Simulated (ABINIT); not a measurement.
# SnS (Cmcm) in ABINIT: convergence with nband

Aim: find how far nband must go before the results for SnS settle, at PBE. This setting moves, with any that are tied to it; all else stays.

All numbers are computed with ABINIT 10.8.3 (patched build); they aren't measurements. Logs are shortened: lines on timing, memory, paths and dates and some standing lists are left out, and cuts for length are marked. The log counts tension as positive stress, the text compression.

**1. The crystal as given**

Symmetry: Cmcm, No. 63, orthorhombic system. Conventional cell: a = 4.148 Å, b = 11.480 Å, c = 4.177 Å, α = 90.00°, β = 90.00°, γ = 90.00°. Sn (site symmetry m2m) has 5 S at 2.63 to 2.96 Å as nearest neighbours. S (site symmetry m2m) has 5 Sn at 2.63 to 2.96 Å as nearest neighbours.

Measurements of this composition are mostly on another form, of space group No. 62.

**2. With nband 21**

The input, run.abi:

```
# Pseudopotentials
pp_dirpath "./"
pseudos "Sn.upf, S.upf"

# Structure
acell 6.1032021104 6.1032021104 4.177 Angstrom
rprim
     0.3398216154    -0.9404899094     0.0000000000
     0.3398216154     0.9404899094     0.0000000000
     0.0000000000     0.0000000000     1.0000000000
ntypat 2
znucl 50 16
natom 4
typat 1 1 2 2
xred
     0.1200000000     0.8800000000     0.7500000000
     0.8800000000     0.1200000000     0.2500000000
     0.3490000000     0.6510000000     0.7500000000
     0.6510000000     0.3490000000     0.2500000000
chkprim 0
chksymtnons 0
tolsym 1.0e-6

# Plane-wave basis
ecut 979.609905 eV

# k points
kptopt 1
ngkpt 4 4 4
nshiftk 1
shiftk 0.0 0.0 0.0

# Exchange and correlation
ixc 11

# Bands and occupations
nband 21
occopt 4
tsmear 0.05 eV

# SCF cycle
nstep 100
tolvrs 1.0e-10

# Output
iomode 3
prtwf 0
prtden 0
prteig 0
prtebands 0
enunit 2
```

Potentials or basis: PseudoDojo NC SR PBE v0.4.1 standard.

Command:

```
$ abinit run.abi > log 2>&1
```

run.abo:

```text
.Version 10.8.3 of ABINIT
 Symmetries : space group Cm c m (# 63); Bravais oC (1-face-center ortho.)
================================================================================
 Values of the parameters that define the memory need of the present run
     intxc =       0    ionmov =       0      iscf =       7    lmnmax =       6
     lnmax =       6     mgfft =      64  mpssoang =       3    mqgrid =    3001
     natom =       4  nloc_mem =       1    nspden =       1   nspinor =       1
    nsppol =       1      nsym =       8    n1xccc =    2501    ntypat =       2
    occopt =       4   xclevel =       2
       mpw =        6959          nfft =      184320          nkpt =          21
================================================================================
================================================================================

--------------------------------------------------------------------------------
------------- Echo of variables that govern the present computation ------------
--------------------------------------------------------------------------------
 -outvars: echo values of preprocessed input variables --------
            acell      1.1533380480E+01  1.1533380480E+01  7.8933860279E+00 Bohr
              amu      1.18710000E+02  3.20660000E+01
          chkprim           0
      chksymtnons           0
             ecut      3.60000000E+01 Hartree
           enunit           2
              ixc          11
         kptrlatt        4    0    0      0    4    0      0    0    4
          kptrlen      3.13543359E+01
            natom           4
            nband          21
            ngfft          64      64      45
             nkpt          21
            nstep         100
             nsym           8
           ntypat           2
           occopt           4
           prtden           0
        prtebands           0
           prteig           0
            prtwf           0
            rprim      3.3982161540E-01 -9.4048990940E-01  0.0000000000E+00
                       3.3982161540E-01  9.4048990940E-01  0.0000000000E+00
                       0.0000000000E+00  0.0000000000E+00  1.0000000000E+00
          spgroup          63
           tolsym      1.00000000E-06
           tolvrs      1.00000000E-10
           tsmear      1.83746611E-03 Hartree
            typat      1  1  2  2
           xangst      2.0740000003E+00  4.3623999999E+00  3.1327500000E+00
                       2.0740000003E+00 -4.3623999999E+00  1.0442500000E+00
                       2.0740000003E+00  1.7334800000E+00  3.1327500000E+00
                       2.0740000003E+00 -1.7334800000E+00  1.0442500000E+00
            xcart      3.9192919856E+00  8.2437412515E+00  5.9200395209E+00
                       3.9192919856E+00 -8.2437412515E+00  1.9733465070E+00
                       3.9192919856E+00  3.2758024447E+00  5.9200395209E+00
                       3.9192919856E+00 -3.2758024447E+00  1.9733465070E+00
             xred      1.2000000000E-01  8.8000000000E-01  7.5000000000E-01
                       8.8000000000E-01  1.2000000000E-01  2.5000000000E-01
                       3.4900000000E-01  6.5100000000E-01  7.5000000000E-01
[... 134 lines left out ...]
 cartesian forces (hartree/bohr) at end:
    1     -0.00000000000000    -0.00826787368601     0.00000000000000
    2      0.00000000000000     0.00826787368601    -0.00000000000000
    3     -0.00000000000000    -0.00002624868617    -0.00000000000000
    4     -0.00000000000000     0.00002624868617    -0.00000000000000
 frms,max,avg= 3.3753623E-03 8.2678737E-03   0.000E+00  0.000E+00  0.000E+00 h/b

 cartesian forces (eV/Angstrom) at end:
    1     -0.00000000000000    -0.42515115885605     0.00000000000000
    2      0.00000000000000     0.42515115885605    -0.00000000000000
    3     -0.00000000000000    -0.00134976171207    -0.00000000000000
    4     -0.00000000000000     0.00134976171207    -0.00000000000000
 frms,max,avg= 1.7356811E-01 4.2515116E-01   0.000E+00  0.000E+00  0.000E+00 e/A
 length scales= 11.533380479718 11.533380479718  7.893386027917 bohr
              =  6.103202110400  6.103202110400  4.177000000000 angstroms
 Fermi (or HOMO) energy (hartree) =   0.17623   Average Vxc (hartree)=  -0.36485
 Eigenvalues (hartree) for nkpt=  21  k points:
 kpt#   1, nband= 21, wtk=  0.01563, kpt=  0.0000  0.0000  0.0000 (reduced coord)
  -0.61318   -0.61313   -0.61271   -0.61219   -0.61199   -0.61192   -0.61112   -0.61109
  -0.61085   -0.60958   -0.32269   -0.26105   -0.04455   -0.03508    0.00687    0.04341
   0.05923    0.09002    0.10748    0.15027    0.31347
      occupation numbers for kpt#   1
   2.00000    2.00000    2.00000    2.00000    2.00000    2.00000    2.00000    2.00000
   2.00000    2.00000    2.00000    2.00000    2.00000    2.00000    2.00000    2.00000
   2.00000    2.00000    2.00000    2.00000    0.00000
 prteigrs : prtvol=0 or 1, do not print more k-points.

 Fermi (or HOMO) energy (eV) =   4.79551   Average Vxc (eV)=  -9.92817
 Eigenvalues (   eV  ) for nkpt=  21  k points:
 kpt#   1, nband= 21, wtk=  0.01563, kpt=  0.0000  0.0000  0.0000 (reduced coord)
 -16.68544  -16.68412  -16.67266  -16.65846  -16.65302  -16.65127  -16.62934  -16.62850
 -16.62199  -16.58743   -8.78081   -7.10354   -1.21213   -0.95454    0.18702    1.18114
   1.61181    2.44961    2.92473    4.08919    8.52983
 prteigrs : prtvol=0 or 1, do not print more k-points.

--- !EnergyTerms
iteration_state     : {dtset: 1, }
comment             : Components of total free energy in Hartree
kinetic             :  1.01671968731533E+02
hartree             :  4.03971804003501E+01
xc                  : -5.03777104511559E+01
Ewald energy        : -1.12436814269286E+02
psp_core            :  4.96698918482679E+00
local_psp           : -1.22182073461527E+02
non_local_psp       : -4.17907703145884E+01
internal            : -1.79751230179847E+02
'-kT*entropy'       :  1.20881123003746E-15
total_energy        : -1.79751230179847E+02
total_energy_eV     : -4.89128015261406E+03
band_energy         : -1.26463624022877E+01
...

 Cartesian components of stress tensor (hartree/bohr^3)
  sigma(1 1)=  6.59373117E-05  sigma(3 2)=  0.00000000E+00
  sigma(2 2)= -8.83164291E-07  sigma(3 1)=  0.00000000E+00
  sigma(3 3)=  6.47845284E-05  sigma(2 1)=  0.00000000E+00

-Cartesian components of stress tensor (GPa)         [Pressure= -1.2733E+00 GPa]
- sigma(1 1)=  1.93994269E+00  sigma(3 2)=  0.00000000E+00
- sigma(2 2)= -2.59835905E-02  sigma(3 1)=  0.00000000E+00
- sigma(3 3)=  1.90602663E+00  sigma(2 1)=  0.00000000E+00

== END DATASET(S) ==============================================================
================================================================================

 -outvars: echo values of variables after computation  --------
            acell      1.1533380480E+01  1.1533380480E+01  7.8933860279E+00 Bohr
           etotal     -1.7975123018E+02
            fcart     -1.1175247723E-20 -8.2678736860E-03  1.6767062645E-24
                       8.9294022912E-19  8.2678736860E-03 -1.6767062645E-24
                      -4.4253199481E-19 -2.6248686165E-05 -0.0000000000E+00
                      -4.3923298659E-19  2.6248686165E-05 -0.0000000000E+00
            rprim      3.3982161540E-01 -9.4048990940E-01  0.0000000000E+00
                       3.3982161540E-01  9.4048990940E-01  0.0000000000E+00
                       0.0000000000E+00  0.0000000000E+00  1.0000000000E+00
           strten      6.5937311680E-05 -8.8316429087E-07  6.4784528439E-05
                       0.0000000000E+00  0.0000000000E+00  0.0000000000E+00
           xangst      2.0740000003E+00  4.3623999999E+00  3.1327500000E+00
                       2.0740000003E+00 -4.3623999999E+00  1.0442500000E+00
                       2.0740000003E+00  1.7334800000E+00  3.1327500000E+00
                       2.0740000003E+00 -1.7334800000E+00  1.0442500000E+00
             xred      1.2000000000E-01  8.8000000000E-01  7.5000000000E-01
                       8.8000000000E-01  1.2000000000E-01  2.5000000000E-01
                       3.4900000000E-01  6.5100000000E-01  7.5000000000E-01
                       6.5100000000E-01  3.4900000000E-01  2.5000000000E-01
 Calculation completed.
```

It took 2.2 min on 1 thread of Arm Neoverse V1, shared host; peak memory 0.15 GiB.

Results:

```yaml
Free_energy: -4891.2802 eV
Pressure: -1.3 GPa
Largest_force: 0.425 eV/Å
Band_gap_on_the_k_mesh: 0.81 eV, indirect (least direct gap 1.24 eV)
Valence_electrons_inside_the_program's_atomic_spheres: Sn 10.52; S 3.85
```

**3. With nband 22**

Edit run.abi of step 2 so:

```diff
@@ -36,3 +36,3 @@
 # Bands and occupations
-nband 21
+nband 22
 occopt 4
```

Potentials or basis: PseudoDojo NC SR PBE v0.4.1 standard.

Command:

```
$ abinit run.abi > log 2>&1
```

It took 2.5 min on 1 thread of Arm Neoverse V1, shared host; peak memory 0.15 GiB.

It converged, with:

```
Free energy                                           : -4891.2802 eV
Pressure                                              : -1.3 GPa
Largest force                                         : 0.425 eV/Å
Band gap on the k mesh                                : 0.81 eV, indirect (least direct gap 1.24 eV)
Valence electrons inside the program's atomic spheres : Sn 10.52; S 3.85
```

**4. With nband 23**

Edit run.abi of step 3 so:

```diff
@@ -36,3 +36,3 @@
 # Bands and occupations
-nband 22
+nband 23
 occopt 4
```

Command:

```
$ abinit run.abi > log 2>&1
```

It took 2.7 min on 1 thread of Arm Neoverse V1, shared host; peak memory 0.15 GiB.

Results (log left out):

```yaml
Free_energy: -4891.2799 eV
Pressure: -1.3 GPa
Largest_force: 0.425 eV/Å
Band_gap_on_the_k_mesh: 0.81 eV, indirect (least direct gap 1.24 eV)
Valence_electrons_inside_the_program's_atomic_spheres: Sn 10.52; S 3.85
```

**5. With nband 24**

Edit run.abi of step 4 so:

```diff
@@ -36,3 +36,3 @@
 # Bands and occupations
-nband 23
+nband 24
 occopt 4
```

Command:

```
$ abinit run.abi > log 2>&1
```

Wall time 2.8 min (1 thread of Arm Neoverse V1, shared host); peak memory 0.16 GiB.

It converged, with:

* Free energy: -4891.2799 eV
* Pressure: -1.3 GPa
* Largest force: 0.425 eV/Å
* Band gap on the k mesh: 0.81 eV, indirect (least direct gap 1.24 eV)
* Valence electrons inside the program's atomic spheres: Sn 10.52; S 3.85

**6. With nband 25**

Edit run.abi of step 5 so:

```diff
@@ -36,3 +36,3 @@
 # Bands and occupations
-nband 24
+nband 25
 occopt 4
```

Potentials or basis: PseudoDojo NC SR PBE v0.4.1 standard.

Command:

```
$ abinit run.abi > log 2>&1
```

Run time: 2.7 min. Hardware: 1 thread of Arm Neoverse V1, shared host; peak memory 0.16 GiB.

It converged, with:

```yaml
Free_energy: -4891.2802 eV
Pressure: -1.3 GPa
Largest_force: 0.425 eV/Å
Band_gap_on_the_k_mesh: 0.81 eV, indirect (least direct gap 1.24 eV)
Valence_electrons_inside_the_program's_atomic_spheres: Sn 10.52; S 3.85
```

**7. With nband 28**

Edit run.abi of step 6 so:

```diff
@@ -36,3 +36,3 @@
 # Bands and occupations
-nband 25
+nband 28
 occopt 4
```

Command:

```
$ abinit run.abi > log 2>&1
```

It took 2.8 min on 1 thread of Arm Neoverse V1, shared host; peak memory 0.16 GiB.

It converged, with:

```
Free energy                                           : -4891.2799 eV
Pressure                                              : -1.3 GPa
Largest force                                         : 0.425 eV/Å
Band gap on the k mesh                                : 0.81 eV, indirect (least direct gap 1.24 eV)
Valence electrons inside the program's atomic spheres : Sn 10.52; S 3.85
```

**8. With nband 34**

Edit run.abi of step 7 so:

```diff
@@ -36,3 +36,3 @@
 # Bands and occupations
-nband 28
+nband 34
 occopt 4
```

Command:

```
$ abinit run.abi > log 2>&1
```

Wall time 4.3 min (1 thread of Arm Neoverse V1, shared host); peak memory 0.17 GiB.

Results (log left out):

```yaml
Free_energy: -4891.2799 eV
Pressure: -1.3 GPa
Largest_force: 0.425 eV/Å
Band_gap_on_the_k_mesh: 0.81 eV, indirect (least direct gap 1.24 eV)
Valence_electrons_inside_the_program's_atomic_spheres: Sn 10.52; S 3.85
```

**9. The series at a glance**

```csv
nband,energy less the tightest run (meV/atom),SCF cycles,CPU time (s),peak memory (GiB)
21,-0.06,12,130,0.15
22,-0.06,13,150,0.15
23,0.00,13,160,0.15
24,0.00,13,170,0.16
25,-0.06,12,160,0.16
28,0.00,11,170,0.16
34,0.00,12,260,0.17
```

Against the tightest run, the energy stays within 1 meV/atom from 21 on. The tightest run that finished is the yardstick and may itself not be fully converged.

Caveats: spin-orbit coupling is left out, which moves the levels of the heavy elements; the cell was measured hot, at 905 K.
